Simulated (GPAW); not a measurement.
# SnS (Fm-3m) in GPAW: single point with LDA

Aim: the single point of SnS with LDA.

Everything below comes from runs of GPAW 26.7.0. Logs are shortened: lines on timing, memory, paths and dates and some standing lists are left out, and cuts for length are marked. The log counts tension as positive stress, the text compression.

## (1) The structure

It takes space group Fm-3m (No. 225, cubic). Conventional cell: a = 5.800 Å, b = 5.800 Å, c = 5.800 Å, α = 90.00°, β = 90.00°, γ = 90.00°. Sn (site symmetry m-3m) is surrounded by 6 S at 2.90 Å. S (site symmetry m-3m) has 6 Sn at 2.90 Å as nearest neighbours.

Measurements of this composition are mostly on another form, of space group No. 62.

## (2) Single point, LDA

Input file run.py:

```python
from ase.dft.bandgap import bandgap
from ase.io import read, write
from ase.units import GPa
from gpaw import GPAW, PW

atoms = read('POSCAR')

calc = GPAW(mode=PW(450),
            xc='LDA',
            kpts={'size': (7, 7, 7), 'gamma': True},
            occupations={'name': 'fermi-dirac', 'width': 0.01},
            nbands=19,
            convergence={'density': 1e-05, 'energy': 1e-05},
            maxiter=150,
            txt='gpaw.txt')
atoms.calc = calc
energy = atoms.get_potential_energy()
forces = atoms.get_forces()
stress = atoms.get_stress()
calc.write('gs.gpw')
write('result.traj', atoms)
print(f'Energy: {energy:.6f} eV')
print('Forces (eV/A):')
print(forces.round(4))
print('Stress (GPa):', (stress / GPa).round(3))
print('Fermi level:', round(calc.get_fermi_level(), 4), 'eV')
print(f'Gap: {bandgap(calc)[0]:.4f} eV, direct: {bandgap(calc, direct=True)[0]:.4f} eV')
```

Input file POSCAR:

```
SnS
1.0
    0.0000000000      2.9000000000      2.9000000000
    2.9000000000      0.0000000000      2.9000000000
    2.9000000000      2.9000000000      0.0000000000
Sn S
1 1
Direct
    0.5000000000      0.5000000000      0.5000000000
    0.0000000000      0.0000000000      0.0000000000
```

Potentials or basis: the program's PAW data sets (release 1.2.1) made for this functional, pw.

The run is started by

```console
> OMP_NUM_THREADS=1 python run.py
```

gpaw.txt:

```text
__  _  _
 | _ |_)|_||  |
 |__||  | ||/\| - 26.7.0

Input parameters:
  mode=PW(ecut=450.00000000000006),
  convergence={'density': 1e-05, 'energy': 1e-05},
  kpts=MonkhorstPack(size=(7, 7, 7), gamma=True),
  maxiter=150,
  nbands=19,
  occupations=Occupations(name='fermi-dirac', width=0.01),
  xc=XC(name='LDA')

Diagonalizing LCAO Hamiltonian
Converting LCAO to pw mode

                Sn

       S

Atoms  # Å, Bohr magnetons
|   | symbol |        x |        y |        z |    initial magnetic moments |
|---|--------|----------|----------|----------|-----------------------------|
| 0 |     Sn | 2.900000 | 2.900000 | 2.900000 | ( 0.0000,  0.0000,  0.0000) |
| 1 |      S | 0.000000 | 0.000000 | 0.000000 | ( 0.0000,  0.0000,  0.0000) |

Unit cell  # Å
| periodic |        x |        y |        z |  lengths |    angles |
|----------|----------|----------|----------|----------|-----------|
|      yes | 0.000000 | 2.900000 | 2.900000 | 4.101219 | 60.000000 |
|      yes | 2.900000 | 0.000000 | 2.900000 | 4.101219 | 60.000000 |
|      yes | 2.900000 | 2.900000 | 0.000000 | 4.101219 | 60.000000 |

Number of symmetries: 48
Symmetry operations  # r_c * U_cc + t_c -> r_c
|    | kind |            matrix            |
|----|------|------------------------------|
|  0 |  σ   |  1, 0, 0,  1, 0,-1,  1,-1, 0 |
|  1 |  C2  |  1, 0, 0,  1,-1, 0,  1, 0,-1 |
|  2 |  E   |  1, 0, 0,  0, 1, 0,  0, 0, 1 |
|  3 |  σ   |  1, 0, 0,  0, 0, 1,  0, 1, 0 |
|  4 |  C4  |  1, 0,-1,  1, 0, 0,  1,-1, 0 |
|  5 |  S6  |  1, 0,-1,  1,-1, 0,  1, 0, 0 |
|  6 |  σ   |  1, 0,-1,  0, 1,-1,  0, 0,-1 |
|  7 |  C3  |  1, 0,-1,  0, 0,-1,  0, 1,-1 |
|  8 |  S6  |  1,-1, 0,  1, 0, 0,  1, 0,-1 |
|  9 |  C4  |  1,-1, 0,  1, 0,-1,  1, 0, 0 |
| 10 |  C3  |  1,-1, 0,  0,-1, 1,  0,-1, 0 |
| 11 |  σ   |  1,-1, 0,  0,-1, 0,  0,-1, 1 |
| 12 |  σ   |  0, 1, 0,  1, 0, 0,  0, 0, 1 |
| 13 |  C4  |  0, 1, 0,  0, 1,-1, -1, 1, 0 |
| 14 |  C3  |  0, 1, 0,  0, 0, 1,  1, 0, 0 |
| 15 |  S6  |  0, 1, 0, -1, 1, 0,  0, 1,-1 |
| 16 |  C2  |  0, 1,-1,  1, 0,-1,  0, 0,-1 |
| 17 |  σ   |  0, 1,-1,  0, 1, 0, -1, 1, 0 |
| 18 |  S4  |  0, 1,-1,  0, 0,-1,  1, 0,-1 |
| 19 |  C4  |  0, 1,-1, -1, 1, 0,  0, 1, 0 |
| 20 |  C3  |  0, 0, 1,  1, 0, 0,  0, 1, 0 |
| 21 |  σ   |  0, 0, 1,  0, 1, 0,  1, 0, 0 |
| 22 |  S6  |  0, 0, 1,  0,-1, 1, -1, 0, 1 |
| 23 |  C4  |  0, 0, 1, -1, 0, 1,  0,-1, 1 |
| 24 |  S4  |  0, 0,-1,  1, 0,-1,  0, 1,-1 |
| 25 |  C3  |  0, 0,-1,  0, 1,-1,  1, 0,-1 |
| 26 |  C2  |  0, 0,-1,  0,-1, 0, -1, 0, 0 |
| 27 |  S6  |  0, 0,-1, -1, 0, 0,  0,-1, 0 |
| 28 |  S4  |  0,-1, 1,  1,-1, 0,  0,-1, 0 |
| 29 |  C4  |  0,-1, 1,  0, 0, 1, -1, 0, 1 |
| 30 |  C2  |  0,-1, 1,  0,-1, 0,  1,-1, 0 |
| 31 |  σ   |  0,-1, 1, -1, 0, 1,  0, 0, 1 |
| 32 |  C3  |  0,-1, 0,  1,-1, 0,  0,-1, 1 |
| 33 |  S6  |  0,-1, 0,  0, 0,-1, -1, 0, 0 |
| 34 |  S4  |  0,-1, 0,  0,-1, 1,  1,-1, 0 |
| 35 |  C2  |  0,-1, 0, -1, 0, 0,  0, 0,-1 |
| 36 |  C2  | -1, 1, 0,  0, 1, 0,  0, 1,-1 |
| 37 |  S6  | -1, 1, 0,  0, 1,-1,  0, 1, 0 |
| 38 |  S4  | -1, 1, 0, -1, 0, 1, -1, 0, 0 |
| 39 |  C3  | -1, 1, 0, -1, 0, 0, -1, 0, 1 |
| 40 |  S6  | -1, 0, 1,  0, 0, 1,  0,-1, 1 |
| 41 |  C2  | -1, 0, 1,  0,-1, 1,  0, 0, 1 |
| 42 |  C3  | -1, 0, 1, -1, 1, 0, -1, 0, 0 |
| 43 |  S4  | -1, 0, 1, -1, 0, 0, -1, 1, 0 |
| 44 |  C2  | -1, 0, 0,  0, 0,-1,  0,-1, 0 |
| 45 |  i   | -1, 0, 0,  0,-1, 0,  0, 0,-1 |
| 46 |  σ   | -1, 0, 0, -1, 1, 0, -1, 0, 1 |
| 47 |  C2  | -1, 0, 0, -1, 0, 1, -1, 1, 0 |

BZ-sampling:
  Number of BZ points: 343
  Number of IBZ points: 20

  Monkhorst-Pack size: [7, 7, 7]
  Monkhorst-Pack shift: [0, 0, 0]

K-points  # in reciprocal-cell coordinates
|     |                                coordinates |     weight |
|-----|--------------------------------------------|------------|
|   0 | (  0.00000000,   0.00000000,   0.00000000) | 0.00291545 |
|   1 | (  0.14285714,   0.14285714,   0.00000000) | 0.01749271 |
|   2 | (  0.14285714,   0.14285714,   0.14285714) | 0.02332362 |
|   3 | (  0.28571429,   0.14285714,   0.14285714) | 0.03498542 |
|   4 | (  0.28571429,   0.28571429,   0.00000000) | 0.01749271 |
|   5 | (  0.28571429,   0.28571429,   0.14285714) | 0.06997085 |
|   6 | (  0.28571429,   0.28571429,   0.28571429) | 0.02332362 |
|   7 | (  0.42857143,  -0.28571429,  -0.28571429) | 0.03498542 |
|   8 | (  0.42857143,   0.28571429,  -0.42857143) | 0.13994169 |
|   9 | (  0.42857143,   0.28571429,  -0.28571429) | 0.06997085 |
| ... |                                            |            |
|  19 | (  0.42857143,   0.42857143,   0.42857143) | 0.02332362 |

Plane wave coefficients: 1067
Cutoff: 450.00000000000006 eV

Spin-components: 1 (collinear spins)
Bands:           19
Projectors:      11
Spin-degeneracy: 2
Datatype:        complex128

Density:
  Valence electrons: 20.0
  Components: 1
  Grid points: [21 21 21]
  Charge: 0.0  # |e|

Potential:
  Grid points: [21 21 21]

species:
  Sn:
    name:    Tin
    Z:       50.0
    valence: 14
    core:    36
    charge:  0.0  # [|e|]
    compensation charges:
      type: gauss
      rc: 0.38  # [Å]
      lmax: 2
    cutoffs:
      filter: 2.23  # [Å]
      core: 2.35  # [Å]
    projectors
    | kind |    occ | energy [eV] | rcut [Å] |
    |------|--------|-------------|----------|
    |   5s |  2.000 |     -10.799 |    1.201 |
    |   5p |  2.000 |      -3.869 |    1.270 |
    |   4d | 10.000 |     -25.910 |    1.185 |
    |    s |        |      16.413 |    1.201 |
    |    p |        |      23.342 |    1.270 |
    |    d |        |       1.302 |    1.185 |

    Using partial waves for Sn as LCAO basis

  S:
    name:    Sulfur
    Z:       16.0
    valence: 6
    core:    10
    charge:  0.0  # [|e|]
    compensation charges:
      type: gauss
      rc: 0.24  # [Å]
      lmax: 2
    cutoffs:
      filter: 1.77  # [Å]
      core: 1.66  # [Å]
    projectors
    | kind |    occ | energy [eV] | rcut [Å] |
    |------|--------|-------------|----------|
    |   3s |  2.000 |     -17.278 |    0.974 |
    |   3p |  4.000 |      -7.106 |    0.979 |
    |    s |        |       9.933 |    0.974 |
    |    p |        |      20.105 |    0.979 |
    |    d |        |       0.000 |    0.900 |

    Using partial waves for S as LCAO basis

Reference energy: -178690.170754  # eV

eigensolver:
  PPCG
  Converge bands: occupied
  niter=2

density mixing:
  MSR1-Mixer
  Pratt-step length: 0.05
  Maximum mixing coefficient: 0.75
  Old densities: 10
  SVD Regularization: 0.005
  Good broyden scale: 1.0
  Trust region scale: 1.0
  Backstep threshold: 4.0
  History deletion threshold: 6.0
  Fourier metric: weight=20.0, sigma=0.015

occupation numbers:
  Fermi-Dirac:
    width: 0.0100  # eV

poisson solver:
  ecut: 3600.0000000000005  # eV

xc functional:
  name: None

convergence criteria:
- Maximum integral of absolute [dens]ity change: 1e-05 electrons / valence electron
- Maximum [total energy] change in last 3 cyles: 1e-05 eV / valence electron
- Maximum integral of absolute [eigenst]ate change: 4e-08 eV^2 / valence electron
maximum number of iterations: 150

SCF iterations
|iter     | |      energy | eigst |  dens |
|---------|-|-------------|-------|-------|
|iter:   1| |  -10.486869 | -0.17 |       |
|iter:   2| |  -10.420123 | -2.26 | -1.25 |
|iter:   3| |  -10.209328 | -2.19 | -1.30 |
|iter:   4| |  -10.207157 | -4.29 | -1.90 |
|iter:   5| |  -10.206788 | -4.95 | -2.29 |
|iter:   6| |  -10.206788 | -6.38 | -3.37 |
|iter:   7| |  -10.206788c| -7.38 | -3.86 |
|iter:   8| |  -10.206788c| -7.84c| -4.83 |
|iter:   9| |  -10.206788c| -8.52c| -5.53c|

Converged in 9 steps
Energy contributions relative to reference atoms: (reference = -178690.170754)

Energy contributions:
  Kinetic:           8.440251
  Coulomb:          -9.323302
  Zero:              0.065106
  External:          0.000000
  Xc:               -9.388843
  Entropy:          -0.000000
  Spinorbit:         0.000000
  ----------------------------
  Free energy:     -10.206788
  Extrapolated:    -10.206788

dipole moment: (-18.603859, -18.603859, -18.603859)  # |e|*Ang

Fermi level: 6.428
Eigenvalues  # (at kpt = [0.000, 0.000, 0.000])
| band index |      eig [eV] | occ [0-2] |
|------------|---------------|-----------|
|          0 |       -15.437 |     2.000 |
|        ... |               |           |
|          2 |       -15.436 |     2.000 |
|          3 |       -15.436 |     2.000 |
|          4 |       -15.436 |     2.000 |
|          5 |        -7.909 |     2.000 |
|          6 |         1.124 |     2.000 |
|          7 |         3.495 |     2.000 |
|          8 |         3.495 |     2.000 |
|          9 |         3.495 |     2.000 |
|         10 |        10.738 |     0.000 |
|         11 |        10.738 |     0.000 |
|         12 |        10.738 |     0.000 |
|         13 |        11.959 |     0.000 |
|         14 |        11.959 |     0.000 |
|         15 |        11.959 |     0.000 |
|         16 |        14.198 |     0.000 |
|         17 |        14.198 |     0.000 |
|         18 |        14.629 |     0.000 |

Gap: 0.884 eV
Transition (v -> c):
  (s=0, k=12, n=9, [0.43, 0.29, 0.29]) -> (s=0, k=12, n=10, [0.43, 0.29, 0.29])
No difference between direct/indirect transitions

Forces  # eV/Ang
|       x |        y |       z |
|---------|----------|---------|
| 0.00000 | -0.00000 | 0.00000 |  # Sn   0
| 0.00000 |  0.00000 | 0.00000 |  # S    1

Stress tensor  # eV/Ang^3
|         x |         y |         z |
|-----------|-----------|-----------|
|  0.028498 | -0.000000 | -0.000000 |
| -0.000000 |  0.028498 |  0.000000 |
| -0.000000 |  0.000000 |  0.028498 |

# Writing to gs.gpw (mode='')
```

It took 7.7 s on 1 thread of Intel Xeon Platinum 8488C (Sapphire Rapids), shared host; peak memory 0.14 GiB.

What came out:

```yaml
Free_energy: -10.2068 eV
Pressure: -4.6 GPa
```

Caveat: the cutoff is short for stress and forces, so pressures can be off by a GPa or more; this odd mesh misses L, where the gap lies, so gap, dielectric constants and Born charges aren't listed.
